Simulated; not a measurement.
FeSe: input and output of an SCF run

FeSe is taken in the coordinates of a database entry, unrelaxed (space group P4/nmm), 4 atoms in the cell. Forces or pressure are large there, so the entry is far from the computed equilibrium and may be faulty or of a sample under other conditions, or the chosen U doesn't suit it. Source: COD entry 1010298, which need not be the ambient phase.

Method: DFT, PBE+U, PAW, plane waves, scalar-relativistic.

The input:

```yaml
crystal:
  lattice:
    - [3.765, 0.0, 0.0]
    - [0.0, 3.765, 0.0]
    - [0.0, 0.0, 5.518]
  atoms:
    - { symbol: Fe, position: [0.0, 0.0, 0.0] }
    - { symbol: Fe, position: [0.5, 0.5, 0.0], spin: 4.0 }
    - { symbol: Se, position: [0.0, 0.5, 0.26] }
    - { symbol: Se, position: [0.5, 0.0, 0.74] }
magnetization:
  spin_polarized: true
hamiltonian:
  xc: pbe
  pseudopotentials: { kind: paw }
  hubbard: { sites: [{ species: Fe, l: d, u_eff: 4.7 }] }
basis:
  ecutwfc: 420
kpoints:
  mp_grid: { grid: [6, 6, 4] }
scf:
  occupations: { method: fermi_dirac, width: 0.05 }
  lower_state_search: "off"
output:
  forces: true
  stress: true
```

Program output, abridged:

```
Fe: projections on atomic orbitals take those of the free atom [Ne] 3s2 3p6 3d6 4s2, of charge +0.00 (hamiltonian.pseudopotentials.projection_atoms); the dataset's partial waves leave at most 1.1e-6 of an orbital's norm unspanned inside its sphere
Se: projections on atomic orbitals take those of the free atom [Ar] 3d10 4s2 4p4, of charge +0.00 (hamiltonian.pseudopotentials.projection_atoms); the dataset's partial waves leave at most 2.3e-6 of an orbital's norm unspanned inside its sphere
Pseudopotentials: kind: paw
Pseudopotential: Fe, paw, valence charge 16, recommended cutoff 420 eV (normal), Fe.paw
Pseudopotential: Se, paw, valence charge 16, recommended cutoff 420 eV (normal), Se.paw
Functional definition: PBE
Crystal: 4 atoms, lattice volume = 78.219 Å³
Basis set: ecut = 420 eV, 1507 PW (Γ), exchange–correlation on 54×54×80 points (8 copies of the dense FFT grid, shifted against one another)
Bands: 41, of which v1, the nominal top of the filled ones, is band 32 counted from 1 (31 counted from 0)
Symmetry: 8 space group operations
Space group: P-4m2 (ITA 115), of the structure as read, at distance tolerance 4.3e-5 Å
Magnetic group: BNS 115.283 (UNI 943), of the structure as read, at distance tolerance 4.3e-5 Å
k-points: 30 of 144 (time reversal used)
Non-local potential: Fe, projectors of the file, l = 0: 3, l = 1: 2, l = 2: 3, l = 3: 1
Non-local potential: Se, projectors of the file, l = 0: 2, l = 1: 2, l = 2: 3, l = 3: 1
Initial density: superposition of atomic densities (chi_scale 0.1, normalization cell)
Starting moments: Σ|m| = 4 μB on 1 of 4 sites
Initial wavefunctions: pseudopotential atomic-orbital guess
Functional: x = pbe(κ = 0.804, μ = 0.2195149727645171), c = pbe(β = 0.06672455060314922)
SCF iter   1: F=—  HF=-19894.371362 eV  |F-HF|=—  |Δ(HF+E_count)|=         —  Δρ=1.09e-1 (↑8.34e-2 ↓1.09e-1)  dr2=3.88e1  dr2_m=2.32e-1  M=3.299 μB ∫|m|=4.708 μB  β_m=0.30  ethr=3.10e-3  ⟨swp⟩=6.1  Hψ=8988  notcnv=0
preconditioner: auto → Kerker (q_TF=auto, 2.639 Å⁻¹)  [metal: Δε(μ)=0.005 eV  Ē_g=9.479 eV  σ=0.050 eV  W_gap=0.03  n_scr=28 (ndim 8)  ℏωp=22.2 eV  f_vac=0.067  D(μ)=3.44/eV (n_scr^D=28)]
spin=Collinear: Kerker preconditioning applied to the charge; magnetization (m = ρ↑ − ρ↓) channel mixes plain (no charge-response kernel on spin).
SCF iter   2: F=—  HF=-19894.478836 eV  |F-HF|=—  |Δ(HF+E_count)|=   1.07e-1  Δρ=1.99e-1 (↑1.33e-1 ↓1.99e-1)  dr2=6.62e1  dr2_m=5.17e0  M=1.106 μB ∫|m|=2.492 μB  β_m=0.30  ethr=3.10e-3  ⟨swp⟩=3.9  Hψ=5828  notcnv=0  defer=170
SCF iter   3: F=—  HF=-19892.215327 eV  |F-HF|=—  |Δ(HF+E_count)|=    2.26e0  Δρ=3.89e-2 (↑2.85e-2 ↓3.89e-2)  dr2=3.93e0  dr2_m=3.52e-1  M=2.704 μB ∫|m|=4.555 μB  β_m=0.30  ethr=3.10e-3  ⟨swp⟩=3.2  Hψ=5546  notcnv=0  defer=105
SCF iter   4: F=—  HF=-19892.246032 eV  |F-HF|=—  |Δ(HF+E_count)|=   3.07e-2  Δρ=3.73e-2 (↑2.67e-2 ↓3.73e-2)  dr2=2.04e0  dr2_m=5.45e-1  M=2.436 μB ∫|m|=4.736 μB  β_m=0.30  ethr=3.10e-3  ⟨swp⟩=2.1  Hψ=3287  notcnv=0  defer=133
SCF iter   5: F=—  HF=-19892.478205 eV  |F-HF|=—  |Δ(HF+E_count)|=   2.32e-1  Δρ=6.41e-2 (↑6.33e-2 ↓6.41e-2)  dr2=7.74e0  dr2_m=1.41e0  M=1.655 μB ∫|m|=4.326 μB  β_m=0.30  ethr=3.10e-3  ⟨swp⟩=2.9  Hψ=3598  notcnv=0  defer=133
SCF iter   6: F=—  HF=-19892.576808 eV  |F-HF|=—  |Δ(HF+E_count)|=   9.86e-2  Δρ=4.14e-2 (↑4.14e-2 ↓3.24e-2)  dr2=3.93e-1  dr2_m=9.20e-1  M=1.877 μB ∫|m|=5.082 μB  β_m=0.30  ethr=3.10e-3  ⟨swp⟩=2.2  Hψ=3328  notcnv=0  defer=110
SCF iter   7: F=—  HF=-19893.479697 eV  |F-HF|=—  |Δ(HF+E_count)|=   9.03e-1  Δρ=7.05e-2 (↑2.12e-2 ↓7.05e-2)  dr2=6.61e0  dr2_m=6.77e-1  M=2.094 μB ∫|m|=5.600 μB  β_m=0.30  ethr=6.14e-4  ⟨swp⟩=3.2  Hψ=4330  notcnv=0  defer=110
SCF iter   8: F=—  HF=-19893.326940 eV  |F-HF|=—  |Δ(HF+E_count)|=   1.53e-1  Δρ=4.97e-2 (↑2.34e-2 ↓4.97e-2)  dr2=1.31e0  dr2_m=8.04e-1  M=1.996 μB ∫|m|=5.879 μB  β_m=0.30  ethr=6.14e-4  ⟨swp⟩=3.0  Hψ=4010  notcnv=0  defer=133
[... 27 iterations left out ...]
SCF iter  36: F=—  HF=-19894.530760 eV  |F-HF|=—  |Δ(HF+E_count)|=   1.28e-2  Δρ=6.94e-3 (↑6.23e-3 ↓6.94e-3)  dr2=6.92e-2  dr2_m=1.56e-2  M=0.985 μB ∫|m|=6.548 μB  β_m=0.93  ethr=2.74e-6  ⟨swp⟩=3.8  Hψ=6554  notcnv=0  defer=155
SCF iter  37: F=—  HF=-19894.436969 eV  |F-HF|=—  |Δ(HF+E_count)|=   9.38e-2  Δρ=4.92e-3 (↑4.52e-3 ↓4.92e-3)  dr2=1.46e-2  dr2_m=1.24e-2  M=1.528 μB ∫|m|=6.562 μB  β_m=0.97  ethr=2.74e-6  ⟨swp⟩=3.0  Hψ=7089  notcnv=0  defer=162
SCF iter  38: F=—  HF=-19894.517988 eV  |F-HF|=—  |Δ(HF+E_count)|=   8.10e-2  Δρ=6.67e-3 (↑6.67e-3 ↓4.19e-3)  dr2=2.73e-2  dr2_m=1.54e-2  M=1.049 μB ∫|m|=6.533 μB  β_m=0.33  ethr=2.74e-6  ⟨swp⟩=3.1  Hψ=6312  notcnv=0  defer=168
SCF iter  39: F=—  HF=-19894.489423 eV  |F-HF|=—  |Δ(HF+E_count)|=   2.86e-2  Δρ=1.59e-2 (↑1.59e-2 ↓1.08e-2)  dr2=2.70e-1  dr2_m=6.75e-2  M=0.465 μB ∫|m|=6.481 μB  β_m=0.25  ethr=2.74e-6  ⟨swp⟩=3.0  Hψ=6555  notcnv=0  defer=165  recentre
SCF iter  40: F=—  HF=-19894.491579 eV  |F-HF|=—  |Δ(HF+E_count)|=   2.16e-3  Δρ=1.52e-2 (↑1.52e-2 ↓1.17e-2)  dr2=2.37e-1  dr2_m=7.39e-2  M=0.477 μB ∫|m|=6.498 μB  β_m=0.40  ethr=2.74e-6  ⟨swp⟩=2.3  Hψ=4219  notcnv=0  defer=165
SCF iter  41: F=—  HF=-19894.432432 eV  |F-HF|=—  |Δ(HF+E_count)|=   5.91e-2  Δρ=2.27e-2 (↑2.27e-2 ↓1.75e-2)  dr2=6.24e-1  dr2_m=1.41e-1  M=0.027 μB ∫|m|=6.543 μB  ethr=1.56e-6  ⟨swp⟩=1.5  Hψ=9038  notcnv=0
Mixer restart at iter 41: flushing history
iteration 41: the SCF's residuals had fallen too slowly under its mixing. It goes on by minimising its free energy, and can end on another state than longer mixing would; under `scf.algorithm: density_mixing` no SCF does so, but by `scf.convergence.dm_fallback`
SCF iter  42: F=—  HF=-19894.720851 eV  |F-HF|=—  |Δ(HF+E_count)|=   2.88e-1  Δρ=1.49e-2 (↑9.34e-3 ↓1.49e-2)  dr2=5.07e-1  dr2_m=1.38e-2  M=0.078 μB ∫|m|=6.399 μB  ethr=1.56e-6  ⟨swp⟩=5.8  Hψ=21528  notcnv=0
SCF iter  43: F=—  HF=-19894.776030 eV  |F-HF|=—  |Δ(HF+E_count)|=   5.52e-2  Δρ=4.40e-3 (↑4.40e-3 ↓3.96e-3)  dr2=4.86e-2  dr2_m=5.55e-4  M=-0.000 μB ∫|m|=6.681 μB  ethr=1.56e-6  ⟨swp⟩=6.1  Hψ=17867  notcnv=0
SCF iter  44: F=—  HF=-19894.768544 eV  |F-HF|=—  |Δ(HF+E_count)|=   7.49e-3  Δρ=4.90e-4 (↑3.23e-4 ↓4.90e-4)  dr2=7.23e-4  dr2_m=4.65e-5  M=-0.000 μB ∫|m|=6.654 μB  ethr=1.56e-6  ⟨swp⟩=5.1  Hψ=13812  notcnv=0
SCF iter  45: F=—  HF=-19894.768469 eV  |F-HF|=—  |Δ(HF+E_count)|=   7.50e-5  Δρ=4.57e-5 (↑4.57e-5 ↓3.27e-5)  dr2=3.41e-6  dr2_m=5.20e-7  M=-0.000 μB ∫|m|=6.651 μB  ethr=1.13e-6  ⟨swp⟩=4.0  Hψ=11783  notcnv=0
SCF iter  46: F=—  HF=-19894.768470 eV  |F-HF|=—  |Δ(HF+E_count)|=   4.71e-7  Δρ=4.67e-6 (↑4.67e-6 ↓3.89e-6)  dr2=4.06e-8  dr2_m=1.24e-9  M=-0.000 μB ∫|m|=6.651 μB  ethr=1.56e-10  ⟨swp⟩=4.4  Hψ=10421  notcnv=0
SCF iter  47: F=-19894.768470 eV  HF=-19894.768470 eV  |F-HF|=7.39e-10  |Δ(HF+E_count)|=   1.25e-8  Δρ=6.68e-7 (↑6.68e-7 ↓6.07e-7)  dr2=6.15e-10  dr2_m=1.43e-10  M=-0.000 μB ∫|m|=6.651 μB  ethr=6.35e-11  ⟨swp⟩=2.1  Hψ=7817  notcnv=0
SCF iter  48: F=-19894.768470 eV  HF=-19894.768470 eV  |F-HF|=7.46e-10  |Δ(HF+E_count)|=    0.00e0  Δρ=6.68e-7 (↑6.68e-7 ↓6.06e-7)  dr2=6.17e-10  dr2_m=1.43e-10  M=-0.000 μB ∫|m|=6.651 μB  ethr=1.00e-12  ⟨swp⟩=1.5  Hψ=8115  notcnv=0
the last iteration of the SCF fills more bands at one k-point than at another: 32 at every k-point of σ=↑; 31 at σ=↓ k=0 and 33 at σ=↓ k=18 (a band counts as filled where it holds over half of its capacity, the bands of one level by their mean; [...]
SCF 1 converged in 48 iterations: F = -19894.768470 eV  dr2 = 6.17e-10
  greatest PAW one-centre occupation: 1.004 electrons in one spin orbital (limit 2), on the Fe atom at site 1 (counted from 0), in its partial waves of l = 1
SCF converged after 48 iterations
Magnetization: -0.0000 μB (32.0000 up, 32.0000 down)
Absolute magnetization: 6.6436 μB (∫|ρ↑−ρ↓|, with the PAW one-centre terms)
Spin contamination: 3.4255 ħ² per cell (⟨S²⟩ above its minimum at these occupations)
Per-site moments (μB) at R_I (Å): [(-3.0724, 0.9763), (2.9410, 0.9763), (0.0566, 0.9763), (0.0566, 0.9763)]
Free energy (F): -19894.768470 eV
Harris-Foulkes:  -19894.768470 eV  (|F-HF|=7.46e-10)
Internal energy: -19894.759360 eV  (E = F + TS)
E sigma→0 (E₀):  -19894.763915 eV
Entropy (-TS):   -0.009110 eV (-2.277 meV/atom)
Fermi energy:    10.768463 eV
--- Per-component energies (eV) ---
  E_band       = -1419.505018
  E_kinetic    = 936.709106
  E_local      = -11724.812079  (includes V_loc(G=0)·N_el)
  E_nonlocal   = -737.266360
  E_hartree    = 5399.711190
  E_xc         = -443.418452
  E_vxc        = -498.807899  (∫ρ·V_xc dr)
  E_hubbard    = 3.607505  (on-site DFT+U / exact-exchange correction)
  E_vhub       = -23.862822  (the Hubbard potential's part of the band-sum identity)
  E_paw        = -6563.163890  (= ΣΔE_a)
  E_vpaw       = -170.887415  (= ΣTr[D̂ρ^β])
  E_aug_tail   = 0.000569  (compensation charges beyond the density's cutoff)
  E_ewald      = -6766.126949
  E_smearing   = -0.009110  (= −TS)
  E_closure    = -0.000000  (closes the sum)
  Σ components = -19894.768470   (vs F -19894.768470, Δ=0.00e0)
--- Forces (eV/Å), atoms counted from 1 ---
  atom   1  Fe     0.00000000     0.00000000     0.00000000
  atom   2  Fe     0.00000000     0.00000000     0.00000000
  atom   3  Se     0.00000000     0.00000000     1.79549464
  atom   4  Se    -0.00000000     0.00000000    -1.79549464
  max |Σ_I F_I| component: 2.22e-16 eV/Å
--- Stress (GPa, compression-positive) ---
       19.409213       0.000000      -0.000000
        0.000000      19.409213       0.000000
       -0.000000       0.000000      12.871616
  P = ⅓ Tr σ = 17.2300 GPa (172.300 kbar)
--- Band table (eV; the first three rows and the last of 60) ---
  k-point 0 ↑: bands = ["-78.1910", "-75.1852", "-44.5824", "-44.5824", "-43.6640", "-41.5254", "-41.5254", "-40.9412", "-37.1141", "-37.1114", "-37.1042", "-37.1038", "-37.0966", "-37.0966", "-37.0814", "-37.0814", "-37.0739", "-37.0735", "-3.9689", "-2.7483", "3.6597", "4.3177", "4.7967", "5.0551", "5.0551", "6.4797", "7.5371", "7.5371", "8.4084", "9.5133", "10.1042", "10.1042", "11.8873", "11.8999", "13.2395", "14.2069", "14.2069", "15.4612", "16.0100", "17.3156", "17.3156"]
  k-point 1 ↑: bands = ["-78.1911", "-75.1852", "-44.5824", "-44.5824", "-43.6640", "-41.5254", "-41.5254", "-40.9413", "-37.1141", "-37.1115", "-37.1041", "-37.1039", "-37.0966", "-37.0966", "-37.0814", "-37.0814", "-37.0739", "-37.0735", "-3.8437", "-2.9207", "3.7481", "4.2724", "4.7969", "5.0259", "5.0259", "6.6462", "7.6535", "7.6535", "8.3833", "9.1040", "9.9935", "9.9935", "11.8592", "11.9004", "14.0274", "14.0274", "14.2417", "15.4920", "16.1016", "17.2362", "17.8812"]
  k-point 2 ↑: bands = ["-78.1911", "-75.1853", "-44.5824", "-44.5824", "-43.6640", "-41.5254", "-41.5254", "-40.9413", "-37.1140", "-37.1115", "-37.1040", "-37.1040", "-37.0966", "-37.0966", "-37.0814", "-37.0814", "-37.0740", "-37.0734", "-3.6455", "-3.1649", "3.8550", "4.2069", "4.7972", "4.9980", "4.9980", "6.8565", "7.7793", "7.7793", "8.3419", "8.7042", "9.8712", "9.8712", "11.9008", "11.9916", "13.8807", "13.8807", "15.3181", "15.4835", "16.2042", "16.8764", "18.5943"]
  k-point 29 ↓: bands = ["-78.7776", "-74.7723", "-45.2976", "-45.2976", "-43.9347", "-41.0352", "-41.0352", "-40.7299", "-37.1043", "-37.1043", "-37.0947", "-37.0923", "-37.0901", "-37.0901", "-37.0646", "-37.0638", "-37.0572", "-37.0572", "-2.6625", "-2.6625", "3.2933", "4.3274", "5.0466", "5.1643", "5.1643", "6.1593", "6.6531", "7.1112", "7.2672", "7.2672", "7.3230", "9.1944", "9.1944", "12.5498", "13.1893", "13.7266", "16.7204", "16.7204", "18.4269", "18.7001", "18.7001"]
```

Among 17 converged runs of this cell from various starts and settings, this end is 81.6 meV/atom above the lowest found (antiferromagnetic, site moments Fe1 3.08, Fe2 -3.08 μB, total 0.00 μB per cell, a gap of 1.67 eV on the k-mesh).

The log names the space group P-4m2, not the crystal's P4/nmm, as the starting moments make like atoms unequal.

A static U favours moments and orbital order; the result depends on U and need not be the measured state. The program warns that the starting moments weren't kept.

The run took 25 s on 2 threads of x86-64 server CPU, on a shared host, peak memory 0.81 GiB.
